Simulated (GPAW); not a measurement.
# HgS (Fm-3m) in GPAW: reference runs

Reference runs on HgS: the cell as given and a disturbed copy.

Program: GPAW 26.7.0. These are calculated values, not measurements. Logs are shortened: lines on timing, memory, paths and dates and some standing lists are left out, and cuts for length are marked. The log counts tension as positive stress, the text compression.

### 1 The structure

The structure is cubic, space group Fm-3m (No. 225). Conventional cell: a = 5.582 Å, b = 5.582 Å, c = 5.582 Å, α = 90.00°, β = 90.00°, γ = 90.00°. Hg (site symmetry m-3m) is surrounded by 6 S at 2.79 Å. S (site symmetry m-3m) has 6 Hg at 2.79 Å as nearest neighbours.

Measurements of this composition are mostly on another form, of space group No. 152.

### 2 Single point, PBE

File run.py:

```python
from ase import Atoms
from ase.dft.bandgap import bandgap
from ase.io import write
from ase.units import Bohr, GPa
from gpaw import GPAW, PW
from gpaw.elf import elf_from_dft_calculation

atoms = Atoms(['Hg', 'S'],
              cell=[[0.0, 2.790765, 2.790765],
                    [2.790765, 0.0, 2.790765],
                    [2.790765, 2.790765, 0.0]],
              scaled_positions=[[0.0, 0.0, 0.0],
                                [0.5, 0.5, 0.5]],
              pbc=True)

calc = GPAW(mode=PW(600),
            xc='PBE',
            kpts={'size': (8, 8, 8), 'gamma': True},
            occupations={'name': 'fermi-dirac', 'width': 0.05},
            nbands=18,
            convergence={'density': 1e-05, 'energy': 1e-05},
            maxiter=150,
            txt='gpaw.txt')
atoms.calc = calc
energy = atoms.get_potential_energy()
forces = atoms.get_forces()
stress = atoms.get_stress()
calc.write('gs.gpw')
write('result.traj', atoms)
print(f'Energy: {energy:.6f} eV')
print('Forces (eV/A):')
print(forces.round(4))
print('Stress (GPa):', (stress / GPa).round(3))
print('Fermi level:', round(calc.get_fermi_level(), 4), 'eV')
print(f'Gap: {bandgap(calc)[0]:.4f} eV, direct: {bandgap(calc, direct=True)[0]:.4f} eV')

# fields on the real-space grid
write('density.cube', atoms, data=calc.get_pseudo_density() * Bohr**3)
write('potential.cube', atoms, data=calc.get_electrostatic_potential())
write('elf.cube', atoms, data=elf_from_dft_calculation(calc).data)
```

Potentials or basis: GPAW PAW data sets (gpaw-data 1.2.1), pw.

The run is started by

```console
$ OMP_NUM_THREADS=1 python run.py
```

gpaw.txt:

```text
__  _  _
 | _ |_)|_||  |
 |__||  | ||/\| - 26.7.0

Input parameters:
  mode=PW(ecut=600.0),
  convergence={'density': 1e-05, 'energy': 1e-05},
  kpts=MonkhorstPack(size=(8, 8, 8), gamma=True),
  maxiter=150,
  nbands=18,
  occupations=Occupations(name='fermi-dirac', width=0.05),
  xc=XC(name='PBE')

Diagonalizing LCAO Hamiltonian
Converting LCAO to pw mode

                S

       Hg

Atoms  # Å, Bohr magnetons
|   | symbol |        x |        y |        z |    initial magnetic moments |
|---|--------|----------|----------|----------|-----------------------------|
| 0 |     Hg | 0.000000 | 0.000000 | 0.000000 | ( 0.0000,  0.0000,  0.0000) |
| 1 |      S | 2.790765 | 2.790765 | 2.790765 | ( 0.0000,  0.0000,  0.0000) |

Unit cell  # Å
| periodic |        x |        y |        z |  lengths |    angles |
|----------|----------|----------|----------|----------|-----------|
|      yes | 0.000000 | 2.790765 | 2.790765 | 3.946738 | 60.000000 |
|      yes | 2.790765 | 0.000000 | 2.790765 | 3.946738 | 60.000000 |
|      yes | 2.790765 | 2.790765 | 0.000000 | 3.946738 | 60.000000 |

Number of symmetries: 48
Symmetry operations  # r_c * U_cc + t_c -> r_c
|    | kind |            matrix            |
|----|------|------------------------------|
|  0 |  σ   |  1, 0, 0,  1, 0,-1,  1,-1, 0 |
|  1 |  C2  |  1, 0, 0,  1,-1, 0,  1, 0,-1 |
|  2 |  E   |  1, 0, 0,  0, 1, 0,  0, 0, 1 |
|  3 |  σ   |  1, 0, 0,  0, 0, 1,  0, 1, 0 |
|  4 |  C4  |  1, 0,-1,  1, 0, 0,  1,-1, 0 |
|  5 |  S6  |  1, 0,-1,  1,-1, 0,  1, 0, 0 |
|  6 |  σ   |  1, 0,-1,  0, 1,-1,  0, 0,-1 |
|  7 |  C3  |  1, 0,-1,  0, 0,-1,  0, 1,-1 |
|  8 |  S6  |  1,-1, 0,  1, 0, 0,  1, 0,-1 |
|  9 |  C4  |  1,-1, 0,  1, 0,-1,  1, 0, 0 |
| 10 |  C3  |  1,-1, 0,  0,-1, 1,  0,-1, 0 |
| 11 |  σ   |  1,-1, 0,  0,-1, 0,  0,-1, 1 |
| 12 |  σ   |  0, 1, 0,  1, 0, 0,  0, 0, 1 |
| 13 |  C4  |  0, 1, 0,  0, 1,-1, -1, 1, 0 |
| 14 |  C3  |  0, 1, 0,  0, 0, 1,  1, 0, 0 |
| 15 |  S6  |  0, 1, 0, -1, 1, 0,  0, 1,-1 |
| 16 |  C2  |  0, 1,-1,  1, 0,-1,  0, 0,-1 |
| 17 |  σ   |  0, 1,-1,  0, 1, 0, -1, 1, 0 |
| 18 |  S4  |  0, 1,-1,  0, 0,-1,  1, 0,-1 |
| 19 |  C4  |  0, 1,-1, -1, 1, 0,  0, 1, 0 |
| 20 |  C3  |  0, 0, 1,  1, 0, 0,  0, 1, 0 |
| 21 |  σ   |  0, 0, 1,  0, 1, 0,  1, 0, 0 |
| 22 |  S6  |  0, 0, 1,  0,-1, 1, -1, 0, 1 |
| 23 |  C4  |  0, 0, 1, -1, 0, 1,  0,-1, 1 |
| 24 |  S4  |  0, 0,-1,  1, 0,-1,  0, 1,-1 |
| 25 |  C3  |  0, 0,-1,  0, 1,-1,  1, 0,-1 |
| 26 |  C2  |  0, 0,-1,  0,-1, 0, -1, 0, 0 |
| 27 |  S6  |  0, 0,-1, -1, 0, 0,  0,-1, 0 |
| 28 |  S4  |  0,-1, 1,  1,-1, 0,  0,-1, 0 |
| 29 |  C4  |  0,-1, 1,  0, 0, 1, -1, 0, 1 |
| 30 |  C2  |  0,-1, 1,  0,-1, 0,  1,-1, 0 |
| 31 |  σ   |  0,-1, 1, -1, 0, 1,  0, 0, 1 |
| 32 |  C3  |  0,-1, 0,  1,-1, 0,  0,-1, 1 |
| 33 |  S6  |  0,-1, 0,  0, 0,-1, -1, 0, 0 |
| 34 |  S4  |  0,-1, 0,  0,-1, 1,  1,-1, 0 |
| 35 |  C2  |  0,-1, 0, -1, 0, 0,  0, 0,-1 |
| 36 |  C2  | -1, 1, 0,  0, 1, 0,  0, 1,-1 |
| 37 |  S6  | -1, 1, 0,  0, 1,-1,  0, 1, 0 |
| 38 |  S4  | -1, 1, 0, -1, 0, 1, -1, 0, 0 |
| 39 |  C3  | -1, 1, 0, -1, 0, 0, -1, 0, 1 |
| 40 |  S6  | -1, 0, 1,  0, 0, 1,  0,-1, 1 |
| 41 |  C2  | -1, 0, 1,  0,-1, 1,  0, 0, 1 |
| 42 |  C3  | -1, 0, 1, -1, 1, 0, -1, 0, 0 |
| 43 |  S4  | -1, 0, 1, -1, 0, 0, -1, 1, 0 |
| 44 |  C2  | -1, 0, 0,  0, 0,-1,  0,-1, 0 |
| 45 |  i   | -1, 0, 0,  0,-1, 0,  0, 0,-1 |
| 46 |  σ   | -1, 0, 0, -1, 1, 0, -1, 0, 1 |
[... 67 lines left out ...]
    |   6p |  0.000 |      -1.056 |    1.291 |
    |   5d | 10.000 |      -9.891 |    1.302 |
    |    s |        |      20.429 |    1.307 |
    |    d |        |      17.320 |    1.302 |

    Using partial waves for Hg as LCAO basis

  S:
    name:    Sulfur
    Z:       16.0
    valence: 6
    core:    10
    charge:  0.0  # [|e|]
    compensation charges:
      type: gauss
      rc: 0.24  # [Å]
      lmax: 2
    cutoffs:
      filter: 1.77  # [Å]
      core: 1.66  # [Å]
    projectors
    | kind |    occ | energy [eV] | rcut [Å] |
    |------|--------|-------------|----------|
    |   3s |  2.000 |     -17.254 |    0.974 |
    |   3p |  4.000 |      -7.008 |    0.979 |
    |    s |        |       9.957 |    0.974 |
    |    p |        |      20.203 |    0.979 |
    |    d |        |       0.000 |    0.900 |

    Using partial waves for S as LCAO basis

Reference energy: -544013.398625  # eV

eigensolver:
  PPCG
  Converge bands: occupied
  niter=2

density mixing:
  MSR1-Mixer
  Pratt-step length: 0.05
  Maximum mixing coefficient: 0.75
  Old densities: 10
  SVD Regularization: 0.005
  Good broyden scale: 1.0
  Trust region scale: 1.0
  Backstep threshold: 4.0
  History deletion threshold: 6.0
  Fourier metric: weight=20.0, sigma=0.015

occupation numbers:
  Fermi-Dirac:
    width: 0.0500  # eV

poisson solver:
  ecut: 4800.0  # eV

xc functional:
  name: PBE with 2 nearest neighbor stencil

convergence criteria:
- Maximum integral of absolute [dens]ity change: 1e-05 electrons / valence electron
- Maximum [total energy] change in last 3 cyles: 1e-05 eV / valence electron
- Maximum integral of absolute [eigenst]ate change: 4e-08 eV^2 / valence electron
maximum number of iterations: 150

SCF iterations
|iter     | |      energy | eigst |  dens |
|---------|-|-------------|-------|-------|
|iter:   1| |   -5.346298 | -0.18 |       |
|iter:   2| |   -5.245539 | -2.13 | -1.27 |
|iter:   3| |   -4.998600 | -1.80 | -1.32 |
|iter:   4| |   -5.016109 | -2.61 | -1.83 |
|iter:   5| |   -5.022645 | -3.10 | -2.21 |
|iter:   6| |   -5.023115 | -4.50 | -3.16 |
|iter:   7| |   -5.023194 | -5.02 | -3.71 |
|iter:   8| |   -5.023194c| -7.00 | -4.48 |
|iter:   9| |   -5.023194c| -7.82c| -5.03c|

Converged in 9 steps
Energy contributions relative to reference atoms: (reference = -544013.398625)

Energy contributions:
  Kinetic:          27.063252
  Coulomb:         -22.219979
  Zero:             -2.105817
  External:          0.000000
  Xc:               -7.756170
  Entropy:          -0.008961
  Spinorbit:         0.000000
  ----------------------------
  Free energy:      -5.027675
  Extrapolated:     -5.023194

dipole moment: (-19.089447, -19.089447, -19.089447)  # |e|*Ang

Fermi level: 5.722
Eigenvalues  # (at kpt = [0.000, 0.000, 0.000])
| band index |      eig [eV] | occ [0-2] |
|------------|---------------|-----------|
|          0 |       -56.934 |     2.000 |
|        ... |               |           |
|          5 |        -0.564 |     2.000 |
|          6 |        -0.564 |     2.000 |
|          7 |        -0.559 |     2.000 |
|          8 |        -0.559 |     2.000 |
|          9 |         4.494 |     2.000 |
|         10 |         4.494 |     2.000 |
|         11 |         4.494 |     2.000 |
|         12 |         4.960 |     2.000 |
|         13 |        15.255 |     0.000 |
|         14 |        15.255 |     0.000 |
|         15 |        15.255 |     0.000 |
|         16 |        16.690 |     0.000 |
|         17 |        16.690 |     0.000 |

No gap
No difference between direct/indirect transitions

Forces  # eV/Ang
|        x |        y |        z |
|----------|----------|----------|
|  0.00000 | -0.00000 | -0.00000 |  # Hg   0
| -0.00000 |  0.00000 |  0.00000 |  # S    1

Stress tensor  # eV/Ang^3
|        x |        y |        z |
|----------|----------|----------|
| 0.001523 | 0.000000 | 0.000000 |
| 0.000000 | 0.001523 | 0.000000 |
| 0.000000 | 0.000000 | 0.001523 |

# Writing to gs.gpw (mode='')
```

stdout:

```text
Energy: -5.023194 eV
Forces (eV/A):
[[ 0. -0. -0.]
 [-0.  0.  0.]]
Stress (GPa): [0.244 0.244 0.244 0.    0.    0.   ]
Fermi level: 5.7216 eV
Gap: 0.0000 eV, direct: 0.0000 eV
```

Run time: 14 s. Hardware: 1 thread of Intel Xeon at 2.60GHz (Ice Lake), shared host; peak memory 0.16 GiB.

What came out:

```
Free energy            : -5.0277 eV
Pressure               : -0.2 GPa
Band gap on the k mesh : none (metal or under the smearing width)
```

Levels at points of the mesh, in eV from the Fermi level:
```csv
k point,band 9,band 10,band 11,band 12,band 13,band 14
"(0.00, 0.00, 0.00)",-6.28,-1.23,-1.23,-1.23,-0.76,9.53
"(0.50, 0.50, 0.00)",-5.28,-4.31,-2.44,-2.44,-1.47,6.69
"(0.50, 0.50, 0.50)",-5.97,-4.84,0.11,0.11,3.18,4.87
```

The run has no spin-orbit coupling, so splittings on Hg are missing.

### 3 Single point, PBE (atoms moved at random, drawn with an rms of 0.05 Å)

File run.py:

```python
from ase.dft.bandgap import bandgap
from ase.io import read, write
from ase.units import GPa
from gpaw import GPAW, PW

atoms = read('HgS.xyz')

calc = GPAW(mode=PW(600),
            xc='PBE',
            kpts={'size': (8, 8, 8), 'gamma': True},
            occupations={'name': 'fermi-dirac', 'width': 0.05},
            nbands=18,
            convergence={'density': 1e-05, 'energy': 1e-05},
            maxiter=150,
            txt='gpaw.txt')
atoms.calc = calc
energy = atoms.get_potential_energy()
forces = atoms.get_forces()
stress = atoms.get_stress()
calc.write('gs.gpw')
write('result.traj', atoms)
print(f'Energy: {energy:.6f} eV')
print('Forces (eV/A):')
print(forces.round(4))
print('Stress (GPa):', (stress / GPa).round(3))
print('Fermi level:', round(calc.get_fermi_level(), 4), 'eV')
print(f'Gap: {bandgap(calc)[0]:.4f} eV, direct: {bandgap(calc, direct=True)[0]:.4f} eV')
```

File HgS.xyz:

```xyz
2
Lattice="0.0000000000 2.7907650000 2.7907650000 2.7907650000 0.0000000000 2.7907650000 2.7907650000 2.7907650000 0.0000000000" Properties=species:S:1:pos:R:3 pbc="T T T"
Hg     0.0177436839     -0.0342119881     -0.0201353695
S      2.7819489734      2.8128622773      2.7833499374
```

Potentials or basis: GPAW PAW data sets (gpaw-data 1.2.1), pw.

The run is started by

```console
$ OMP_NUM_THREADS=1 python run.py
```

gpaw.txt:

```text
__  _  _
 | _ |_)|_||  |
 |__||  | ||/\| - 26.7.0

Input parameters:
  mode=PW(ecut=600.0),
  convergence={'density': 1e-05, 'energy': 1e-05},
  kpts=MonkhorstPack(size=(8, 8, 8), gamma=True),
  maxiter=150,
  nbands=18,
  occupations=Occupations(name='fermi-dirac', width=0.05),
  xc=XC(name='PBE')

Diagonalizing LCAO Hamiltonian
Converting LCAO to pw mode

                S

       Hg

Atoms  # Å, Bohr magnetons
|   | symbol |        x |         y |         z |    initial magnetic moments |
|---|--------|----------|-----------|-----------|-----------------------------|
| 0 |     Hg | 0.017744 | -0.034212 | -0.020135 | ( 0.0000,  0.0000,  0.0000) |
| 1 |      S | 2.781949 |  2.812862 |  2.783350 | ( 0.0000,  0.0000,  0.0000) |

Unit cell  # Å
| periodic |        x |        y |        z |  lengths |    angles |
|----------|----------|----------|----------|----------|-----------|
|      yes | 0.000000 | 2.790765 | 2.790765 | 3.946738 | 60.000000 |
[... 158 lines left out ...]
  Coulomb:         -22.300406
  Zero:             -2.105911
  External:          0.000000
  Xc:               -7.769150
  Entropy:          -0.009068
  Spinorbit:         0.000000
  ----------------------------
  Free energy:      -5.024381
  Extrapolated:     -5.019848

dipole moment: (-18.899430, -0.364382, -0.228241)  # |e|*Ang

Fermi level: 5.717
Eigenvalues  # (at kpt = [0.000, 0.000, 0.000])
| band index |      eig [eV] | occ [0-2] |
|------------|---------------|-----------|
|          0 |       -56.935 |     2.000 |
|        ... |               |           |
|          5 |        -0.569 |     2.000 |
|          6 |        -0.568 |     2.000 |
|          7 |        -0.564 |     2.000 |
|          8 |        -0.560 |     2.000 |
|          9 |         4.501 |     2.000 |
|         10 |         4.501 |     2.000 |
|         11 |         4.503 |     2.000 |
|         12 |         4.966 |     2.000 |
|         13 |        15.196 |     0.000 |
|         14 |        15.222 |     0.000 |
|         15 |        15.249 |     0.000 |
|         16 |        16.663 |     0.000 |
|         17 |        16.715 |     0.000 |

No gap
No difference between direct/indirect transitions

Forces  # eV/Ang
|        x |        y |        z |
|----------|----------|----------|
| -0.04244 |  0.09293 |  0.02018 |  # Hg   0
|  0.04246 | -0.09297 | -0.02020 |  # S    1

Stress tensor  # eV/Ang^3
|         x |         y |         z |
|-----------|-----------|-----------|
|  0.001199 | -0.000128 | -0.000028 |
| -0.000128 |  0.000106 |  0.000060 |
| -0.000028 |  0.000060 |  0.001439 |

# Writing to gs.gpw (mode='')
```

stdout:

```text
Energy: -5.019848 eV
Forces (eV/A):
[[-0.0424  0.0929  0.0202]
 [ 0.0425 -0.093  -0.0202]]
Stress (GPa): [ 0.192  0.017  0.231  0.01  -0.005 -0.02 ]
Fermi level: 5.7167 eV
Gap: 0.0000 eV, direct: 0.0000 eV
```

It took 94 s on 1 thread of Intel Xeon at 2.60GHz (Ice Lake), shared host; peak memory 0.33 GiB.

Results:

```yaml
Free_energy: -5.0244 eV
Pressure: -0.1 GPa
Largest_force: 0.104 eV/Å
Band_gap_on_the_k_mesh: none (metal or under the smearing width)
```

Forces in eV/Å, atoms in the order of the input:
```
Hg  -0.042  0.093  0.020
S    0.042 -0.093 -0.020
```

Stress tensor (GPa, compression positive):
```
-0.19  0.02  0.00
 0.02 -0.02 -0.01
 0.00 -0.01 -0.23
```
